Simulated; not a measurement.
# CS2 (Cmce): settings compared, part 2 of 2

The steps go on from the part before.

### Step 4. Relaxation of cell and atoms, PBEsol+D3(BJ)-ATM

The input, input.yaml:

```yaml
crystal:
  lattice:
    - [3.645788, -2.994314, 0.0]
    - [3.645788, 2.994314, 0.0]
    - [0.0, 0.0, 9.851257]
  atoms:
    - { symbol: S, position: [0.181521, 0.818479, 0.886867] }
    - { symbol: S, position: [0.318479, 0.681521, 0.386867] }
    - { symbol: S, position: [0.681521, 0.318479, 0.613133] }
    - { symbol: S, position: [0.818479, 0.181521, 0.113133] }
    - { symbol: C, position: [0.5, 0.5, 0.5] }
    - { symbol: C, position: [0.0, 0.0, 0.0] }
hamiltonian:
  xc: pbesol
  pseudopotentials: { kind: paw }
  dispersion: d3bjatm
kpoints:
  mp_grid: { grid: [6, 6, 3] }
scf:
  occupations: { method: fermi_dirac, width: 0.05 }
output:
  forces: true
  stress: true
  eigenvalues: true
relax:
  f_tol: 0.01
  max_steps: 40
  cell: { stress_tol: 0.05 }
```

Potentials or basis: built-in PAW.

Run with:

```sh
$ dft run input.yaml --threads 2 --pin off --max-ram 5632MiB --backend cpu --events-out ev --progress --plain --runs-dir out
```

Output:

```text
Warning: RAYON_NUM_THREADS=2 ignored (pool sized by the plan → 2); use --threads N
Engine: dft, x86_64-unknown-linux-gnu
Pseudopotentials: kind: paw
Pseudopotential: S, paw, valence charge 6, recommended cutoff 420 eV (normal), S.paw
Pseudopotential: C, paw, valence charge 4, recommended cutoff 420 eV (normal), C.paw
Functional definition: PBEsol
  exchange = pbesol_x
  correlation = pbesol_c
Crystal: 6 atoms, lattice volume = 215.085 Å³
Basis set: ecut = 420 eV, 4159 PW (Γ), exchange–correlation on 64×64×144 points (8 copies of the dense FFT grid, shifted against one another)
Bands: 22, of which v1, the nominal top of the filled ones, is band 16 counted from 1 (15 counted from 0)
Symmetry: 8 space group operations
Space group: Cmce (ITA 64), of the structure as read, at distance tolerance 6.0e-5 Å
k-points: 26 of 108
Non-local potential: S, projectors of the file, l = 0: 2, l = 1: 2, l = 2: 2
Non-local potential: C, projectors of the file, l = 0: 2, l = 1: 2, l = 2: 1
PAW form: soft (Blöchl's): semilocal exchange-correlation on the pseudo side does not see the compensation charge
PAW frozen core: S, regenerated for the run's functional, and the local potential with it (the file was generated under x = pbe(κ = 0.804, μ = 0.2195149727645171), c = pbe(β = 0.06672455060314922))
PAW frozen core: C, regenerated for the run's functional, and the local potential with it (the file was generated under x = pbe(κ = 0.804, μ = 0.2195149727645171), c = pbe(β = 0.06672455060314922))
PAW one-centre angular grid: S, 110 points (default); XC on 64 Gauss nodes
PAW one-centre angular grid: C, 110 points (default); XC on 64 Gauss nodes
Initial density: superposition of atomic densities (neutral atoms: chi_scale 0, normalization atom), corrected by the library's trained network
Initial wavefunctions: pseudopotential atomic-orbital guess
Functional: x = pbesol(κ = 0.804, μ = 0.12345679012345678), c = pbesol(β = 0.046)
SCF iter   1: F=—  HF=-4031.095416 eV  |F-HF|=—  |Δ(HF+E_count)|=         —  Δρ=3.32e-3  dr2=2.38e-2  ethr=1.77e-3  ⟨swp⟩=8.3  Hψ=3266  notcnv=0
preconditioner: auto → Resta (q_TF=auto, 1.986 Å⁻¹)  ε∞=3.0  [insulator: Δε(μ)=3.449 eV  Ē_g=10.129 eV  σ=0.050 eV  W_gap=1.00  n_scr=32 (ndim 8)  ℏωp=14.3 eV  f_vac=0.192  D(μ)=0.00/eV (n_scr^D=0)  ε∞_Penn≈3.0]
SCF iter   2: F=—  HF=-4031.084435 eV  |F-HF|=—  |Δ(HF+E_count)|=   1.10e-2  Δρ=1.26e-3  dr2=5.27e-3  ethr=7.45e-5  ⟨swp⟩=2.3  Hψ=1198  notcnv=0  defer=46
SCF iter   3: F=—  HF=-4031.085151 eV  |F-HF|=—  |Δ(HF+E_count)|=   7.16e-4  Δρ=6.63e-4  dr2=7.72e-4  ethr=1.65e-5  ⟨swp⟩=3.0  Hψ=994  notcnv=0  defer=46
SCF iter   4: F=—  HF=-4031.086109 eV  |F-HF|=—  |Δ(HF+E_count)|=   9.57e-4  Δρ=1.44e-4  dr2=6.14e-5  ethr=2.41e-6  ⟨swp⟩=2.4  Hψ=846  notcnv=0  defer=46
SCF iter   5: F=—  HF=-4031.086370 eV  |F-HF|=—  |Δ(HF+E_count)|=   2.61e-4  Δρ=2.98e-5  dr2=2.51e-6  ethr=1.92e-7  ⟨swp⟩=2.0  Hψ=832  notcnv=0  defer=46
SCF iter   6: F=—  HF=-4031.086375 eV  |F-HF|=—  |Δ(HF+E_count)|=   5.65e-6  Δρ=8.77e-6  dr2=2.44e-7  ethr=7.85e-9  ⟨swp⟩=2.0  Hψ=844  notcnv=0  defer=46
SCF iter   7: F=-4031.086376 eV  HF=-4031.086376 eV  |F-HF|=1.13e-8  |Δ(HF+E_count)|=   3.99e-7  Δρ=1.06e-6  dr2=3.03e-9  ethr=3.13e-10  ⟨swp⟩=10.3  Hψ=2922  notcnv=0
SCF 1 converged in 7 iterations: F = -4031.086376 eV  dr2 = 3.03e-9
relax step   1: F+E_penalty+E_count = -4031.08637573 eV  Δ(F+E_penalty+E_count) = +0.000e0 eV  max|allowed force component| = 6.828e-2 eV/Å  Δτ_max = 0.0000 Å  P = -0.486 GPa  Ω = 215.085 Å³  (7 SCF iters, dr2 threshold 1.00e-7 eV, accepted)
Crystal: 6 atoms, lattice volume = 200.284 Å³
Basis set: ecut = 420 eV, 3915 PW (Γ), exchange–correlation on 64×64×144 points (8 copies of the dense FFT grid, shifted against one another)
Initial density: handed on by an earlier stage of this run
Initial wavefunctions: those handed on with the density
[... 173 lines left out ...]
SCF iter   2: F=—  HF=-4031.388840 eV  |F-HF|=—  |Δ(HF+E_count)|=   5.40e-6  Δρ=9.53e-6  dr2=1.71e-8  ethr=3.43e-10  ⟨swp⟩=3.2  Hψ=1163  notcnv=0
SCF iter   3: F=—  HF=-4031.388840 eV  |F-HF|=—  |Δ(HF+E_count)|=   4.51e-8  Δρ=1.94e-6  dr2=7.19e-10  ethr=5.34e-11  ⟨swp⟩=2.0  Hψ=884  notcnv=0
iter 4 did not close the SCF: its close was put off for the readings that it lacked (scf_convergence_deferred on its scf_iter line)
SCF iter   4: F=-4031.388840 eV  HF=-4031.388840 eV  |F-HF|=9.09e-13  |Δ(HF+E_count)|=   2.03e-9  Δρ=2.85e-7  dr2=4.49e-11  ethr=2.25e-12  ⟨swp⟩=2.9  Hψ=1095  notcnv=0
iter 5 did not close the SCF: its close was put off for the readings that it lacked (scf_convergence_deferred on its scf_iter line)
SCF iter   5: F=-4031.388840 eV  HF=-4031.388840 eV  |F-HF|=9.09e-13  |Δ(HF+E_count)|=  1.00e-11  Δρ=1.80e-8  dr2=1.92e-13  ethr=1.00e-12  ⟨swp⟩=1.0  Hψ=572  notcnv=0
SCF iter   6: F=-4031.388840 eV  HF=-4031.388840 eV  |F-HF|=9.09e-13  |Δ(HF+E_count)|=  9.09e-13  Δρ=6.94e-9  dr2=7.79e-14  ethr=1.00e-12  ⟨swp⟩=3.2  Hψ=1948  notcnv=0
SCF 15 converged in 6 iterations: F = -4031.388840 eV  dr2 = 7.79e-14
relax step  15: F+E_penalty+E_count = -4031.38883998 eV  Δ(F+E_penalty+E_count) = +5.573e-4 eV  max|allowed force component| = 4.880e-4 eV/Å  Δτ_max = 0.0000 Å  P = -0.004 GPa  Ω = 138.083 Å³  stress off target by 6.06e-3 GPa  SCF on the basis re-selected at this cell (its energy is not comparable with the rows above)  (6 SCF iters)
basis re-selected at this cell: Δ(F+E_penalty+E_count) = +5.573e-4 eV, ΔP = -0.005 GPa vs the last step (what re-selecting the basis moved, of the pressure what is left beyond the Pulay correction that the steps carried, after the strain that the cell walked since its last selection, with what the two solves' SCF thresholds leave and, on support functions, any second-order correction that the steps lacked; it is no measure of the basis error at this ecutwfc). This SCF's stress stands 6.06e-3 GPa from its target on what of the cell is left free (relax.cell.stress_tol is 5.00e-2 GPa) and its largest allowed force component is 4.88e-4 eV/Å (relax.f_tol is 1.00e-2 eV/Å): within both
SCF converged after 6 iterations
Free energy (F): -4031.388840 eV
Harris-Foulkes:  -4031.388840 eV  (|F-HF|=9.09e-13)
Internal energy: -4031.388840 eV  (E = F + TS)
E sigma→0 (E₀):  -4031.388840 eV
Fermi energy:    2.870071 eV
--- Per-component energies (eV) ---
  E_band       = -138.331939
  E_kinetic    = 593.742174
  E_local      = -1052.006857  (includes V_loc(G=0)·N_el)
  E_nonlocal   = 172.590392
  E_hartree    = 318.798940
  E_xc         = -471.915624
  E_vxc        = -457.150308  (∫ρ·V_xc dr)
  E_paw        = -2527.157902  (= ΣΔE_a)
  E_vpaw       = -33.105236  (= ΣTr[D̂ρ^β])
  E_aug_tail   = 0.000021  (compensation charges beyond the density's cutoff)
  E_ewald      = -1064.892904
  E_disp       = -0.837079  (pairwise vdW)
  E_core_change = 0.289998  (= ΣΔE_core)
  E_smearing   = -0.000000  (= −TS)
  E_closure    = 0.000000  (closes the sum)
  Σ components = -4031.388840   (vs F -4031.388840, Δ=0.00e0)
--- Forces (eV/Å), atoms counted from 1 ---
  atom   1  S      0.00000000     0.00012898     0.00048800
  atom   2  S      0.00000000    -0.00012898     0.00048800
  atom   3  S      0.00000000     0.00012898    -0.00048800
  atom   4  S      0.00000000    -0.00012898    -0.00048800
  atom   5  C     -0.00000000     0.00000000     0.00000000
  atom   6  C     -0.00000000     0.00000000    -0.00000000
  max |Σ_I F_I| component: 6.31e-30 eV/Å
--- Stress (GPa, compression-positive) ---
       -0.003100       0.000000      -0.000000
        0.000000      -0.006059       0.000000
       -0.000000       0.000000      -0.002421
  P = ⅓ Tr σ = -0.0039 GPa (-0.039 kbar)
--- Band table (eV; the first three rows and the last of 26) ---
  k-point 0: bands = ["-13.8534", "-13.6599", "-11.6226", "-11.2586", "-5.3425", "-4.3332", "-3.6207", "-2.3486", "-1.2951", "-1.2171", "-1.0758", "-0.9160", "0.5625", "0.7951", "0.8296", "1.4366", "4.2095", "4.3299", "5.1524", "5.5061", "7.2566", "7.4222"]
  k-point 1: bands = ["-13.8096", "-13.7133", "-11.5281", "-11.3468", "-5.1794", "-4.7431", "-3.1208", "-2.5344", "-1.3622", "-1.2986", "-1.0405", "-0.9614", "0.6517", "0.7772", "0.9685", "1.2675", "4.4550", "4.5621", "4.9207", "5.1482", "7.7523", "7.7695"]
  k-point 2: bands = ["-13.7946", "-13.6237", "-11.6010", "-11.2894", "-5.3243", "-4.4123", "-3.5257", "-2.5152", "-1.5903", "-1.5337", "-1.1903", "-1.0451", "0.7701", "0.9065", "0.9446", "1.4194", "4.2972", "4.4390", "5.1241", "5.3549", "7.6954", "7.8858"]
  k-point 25: bands = ["-13.4251", "-13.3876", "-11.4389", "-11.3967", "-4.9822", "-4.9751", "-2.8733", "-2.8113", "-2.8034", "-2.5741", "-1.9552", "-1.8581", "0.2788", "0.3554", "0.7217", "1.0999", "4.5888", "4.9339", "5.5406", "5.7886", "7.4363", "7.6915"]
--- Relaxed structure (13 steps of the walk, 13 accepted, 2 SCFs on fresh bases) ---
  F+E_penalty+E_count = -4031.38883998 eV   max|allowed force component| = 4.880e-4 eV/Å   (the final SCF, on the basis selected at the relaxed cell)
  cell:  # Å, volume = 138.0826 Å³
    - [2.925025135245336, -2.6160808557573043, 0.0]
    - [2.925025135245336, 2.6160808557573043, 0.0]
    - [0.0, 0.0, 9.022525502905145]
  atoms:
    - { symbol: S, position: [0.1988525412769369, 0.8011474587230631, 0.8713681085110998] }
    - { symbol: S, position: [0.30114745872306325, 0.698852541276937, 0.37136810851109997] }
    - { symbol: S, position: [0.698852541276937, 0.30114745872306325, 0.6286318914888998] }
    - { symbol: S, position: [0.8011474587230631, 0.1988525412769369, 0.12863189148889995] }
    - { symbol: C, position: [0.5, 0.5, 0.49999999999999994] }
    - { symbol: C, position: [1.9311306651838613e-19, -1.931130665183866e-19, 2.347887822473539e-19] }
```

Run time: 25 s. Hardware: 2 threads of Intel Xeon 6975P-C (Granite Rapids), shared host; peak memory 0.52 GiB.

Results:

- Free energy: -4031.3888 eV
- Relaxed volume: 23.01 Å³/atom
- Relaxed cell: a = 3.924 Å, b = 3.924 Å, c = 9.023 Å, α = 90.00°, β = 90.00°, γ = 83.62°
- Space group after relaxing (to 0.05 Å): Cmce (No. 64)
- Energy gained by relaxing: 50.4 meV/atom
- Ionic steps: 15
- Pressure after relaxing: 0.0 GPa
- Band gap on the k mesh: 2.50 eV, indirect (least direct gap 2.53 eV)

Step by step:
```
step  energy change (eV)  largest force (eV/Å)  volume (Å³)
   1              0.0000                0.0953       215.09
   2             -0.0650                0.0983       200.28
   3             -0.1848                0.3103       173.68
   4             -0.2782                0.0347       151.71
   5             -0.2982                0.2924       135.14
   6             -0.3038                0.2162       140.24
   7             -0.3061                0.1214       140.09
   8             -0.3084                0.0011       139.25
   9             -0.3087                0.0388       138.76
  10             -0.3087                0.1150       139.20
  11             -0.3093                0.0016       139.30
  12             -0.3022                0.0007       139.30
  13             -0.3029                0.0033       138.33
  14             -0.3030                0.0005       138.08
  15             -0.3025                0.0005       138.08
```

Final structure:
```yaml
crystal:
  lattice:
    - [2.92503, -2.61608, 0.00000]
    - [2.92503, 2.61608, 0.00000]
    - [0.00000, 0.00000, 9.02253]
  atoms:
    - { symbol: S, position: [0.19885, 0.80115, 0.87137] }
    - { symbol: S, position: [0.30115, 0.69885, 0.37137] }
    - { symbol: S, position: [0.69885, 0.30115, 0.62863] }
    - { symbol: S, position: [0.80115, 0.19885, 0.12863] }
    - { symbol: C, position: [0.50000, 0.50000, 0.50000] }
    - { symbol: C, position: [0.00000, 0.00000, 0.00000] }
```

Caveat: the volume moved by over 15 %; odd divisions of the mesh miss points on the zone boundary, where band edges often lie, so the gap on the mesh can be too wide; the plane-wave basis is chosen anew once the cell has moved, so the energies of steps on either side of that aren't comparable; the PAW data sets come from PBE, with cores solved anew for the run's functional, which leaves a small shift of forces and pressure. Expect the measured gap to be larger: semilocal functionals such as PBEsol lack the derivative discontinuity.

### Step 5. Relaxation of cell and atoms, PBEsol+D4

input.yaml, as its differences from that of step 4:

```diff
@@ -15,3 +15,3 @@
   pseudopotentials: { kind: paw }
-  dispersion: d3bjatm
+  dispersion: d4
 kpoints:
```

Run with:

```sh
$ dft run input.yaml --threads 2 --pin off --max-ram 5632MiB --backend cpu --events-out ev --progress --plain --runs-dir out
```

Run time: 31 s. Hardware: 2 threads of Intel Xeon 6975P-C (Granite Rapids), shared host; peak memory 0.53 GiB.

It converged, with:

```yaml
Free_energy: -4031.2380 eV
Relaxed_volume: 23.46 Å³/atom
Relaxed_cell: a = 3.945 Å, b = 3.945 Å, c = 9.095 Å, α = 90.00°, β = 90.00°, γ = 83.87°
Space_group_after_relaxing_to_0.05_Å: Cmce (No. 64)
Energy_gained_by_relaxing: 41.9 meV/atom
Ionic_steps: 16
Pressure_after_relaxing: 0.0 GPa
Largest_force_after_relaxing: 0.005 eV/Å
Band_gap_on_the_k_mesh: 2.55 eV, indirect (least direct gap 2.57 eV)
```

Forces on the atoms (eV/Å):
```
S    0.000  0.002  0.005
S    0.000 -0.002  0.005
S    0.000  0.002 -0.005
S    0.000 -0.002 -0.005
C    0.000  0.000  0.000
C    0.000  0.000  0.000
```

Step by step:
```
step  energy change (eV)  largest force (eV/Å)  volume (Å³)
   1              0.0000                0.0908       215.09
   2             -0.0490                0.0838       202.25
   3             -0.1532                0.2828       175.36
   4             -0.2328                0.0584       153.20
   5             -0.2468                0.1637       136.54
   6             -0.2533                0.1266       142.82
   7             -0.2553                0.0275       142.26
   8             -0.2559                0.0192       142.30
   9             -0.2572                0.0052       141.86
  10             -0.2579                0.0885       141.35
  11             -0.2580                0.0016       141.83
  12             -0.2581                0.0009       141.85
  13             -0.2582                0.0069       141.83
  14             -0.2512                0.0078       141.83
  15             -0.2520                0.0054       140.73
  16             -0.2516                0.0053       140.73
```

Final structure:
```
CELL_PARAMETERS angstrom
2.93471 -2.63626 0.00000
2.93471 2.63626 0.00000
0.00000 0.00000 9.09511
ATOMIC_POSITIONS crystal
S 0.19495 0.80505 0.87116
S 0.30505 0.69495 0.37116
S 0.69495 0.30505 0.62884
S 0.80505 0.19495 0.12884
C 0.50000 0.50000 0.50000
C 0.00000 0.00000 0.00000
```

Levels at points of the mesh, in eV from the valence-band top:
```csv
k point,band 14,band 15,band 16,band 17,band 18,band 19
"(0.00, 0.00, 0.00)",-0.73,-0.72,-0.12,2.68,2.79,3.61
"(0.00, -0.50, 0.00)",-0.66,-0.28,-0.28,3.12,3.12,3.55
"(-0.50, -0.50, 0.00)",-1.44,-0.53,-0.03,2.55,2.85,4.44
```

Caveat: the volume moved by over 15 %; odd divisions of the mesh miss points on the zone boundary, where band edges often lie, so the gap on the mesh can be too wide; the plane-wave basis is chosen anew once the cell has moved, so the energies of steps on either side of that aren't comparable; the PAW data sets come from PBE, with cores solved anew for the run's functional, which leaves a small shift of forces and pressure.

### Step 6. The runs side by side

```tsv
level	gap on the mesh (eV)	pressure (GPa)	relaxed volume (Å³/atom)	largest force (eV/Å)
PBEsol	2.91	0.0	27.53	0.01
PBEsol+D3(BJ)	2.47	0.0	22.71	-
PBEsol+D3(BJ)-ATM	2.50	0.0	23.01	-
PBEsol+D4	2.55	0.0	23.46	0.01
```

Alike in all rows: task relaxation of cell and atoms; potentials or basis built-in PAW; no spin polarisation; cell relaxed; k mesh 6 × 6 × 3; cutoff (eV) 420; smearing fermi-dirac 0.05 eV.

Caveats: the volume moved by over 15 %; odd divisions of the mesh miss points on the zone boundary, where band edges often lie, so the gap on the mesh can be too wide; the plane-wave basis is chosen anew once the cell has moved, so the energies of steps on either side of that aren't comparable; the PAW data sets come from PBE, with cores solved anew for the run's functional, which leaves a small shift of forces and pressure.

Total energies depend on the potentials used, so only differences within one code and one set of settings carry meaning.
